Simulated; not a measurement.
# YSb under changes of volume

One of the cells (29.647 Å³/atom); the others are scaled copies at fixed shape and fractional positions:

```
Sb Y
1.0
     0.00000    3.09500    3.09500
     3.09500    0.00000    3.09500
     3.09500    3.09500    0.00000
Sb Y
1 1
Cartesian
  0.0000 0.0000 0.0000
  3.0950 3.0950 3.0950
```

- Program: an electronic-structure code
- Functional: PBEsol
- Potentials or basis: built-in PAW
- Cutoff: 420 eV (not typed: the program's choice for these potentials)
- k mesh: 8 × 8 × 8
- Occupations: fermi-dirac, width 0.05 eV
- Spin: no spin polarisation

```tsv
volume (Å³/atom)	energy over the lowest point (meV/atom)	pressure (GPa)
27.868	4.16	1.9
28.461	0.00	0.4
29.054	1.03	-0.9
29.647	?	?
30.240	16.72	-3.2
30.833	30.50	-4.2
31.426	47.72	-5.1
```

**Question.** What does the run at 29.647 Å³/atom give?

**Answer.** Energy over the lowest point 6.76 meV/atom; pressure -2.1 GPa.

Worked out: A Birch-Murnaghan fit of order 3 (a polynomial in V^(-2/3)) to the other rows has its minimum at 28.63 Å³/atom with B0 = V·E''(V) = 66 GPa and B' = 4.0. It gives 6.76 meV/atom at 29.647 Å³/atom, against the run's 6.76, and -dE/dV = -2.1 GPa, against -2.1.

Energies are extrapolated to zero smearing.

Caveats: the PAW data sets come from PBE, with cores solved anew for the run's functional, which leaves a small shift of forces and pressure.

Cost: 7 timed runs behind this (PBEsol single point; inputs of 2 atoms) needed 0.57 to 0.91 s of wall time each (median 0.67 s), on 2 threads of Intel Xeon 6975P-C (Granite Rapids). Launch command: `dft run input.yaml --threads 2 --pin off --max-ram 5632MiB --backend cpu --events-out ev --progress --plain --runs-dir out`. The hosts were shared, and the program was a development build.
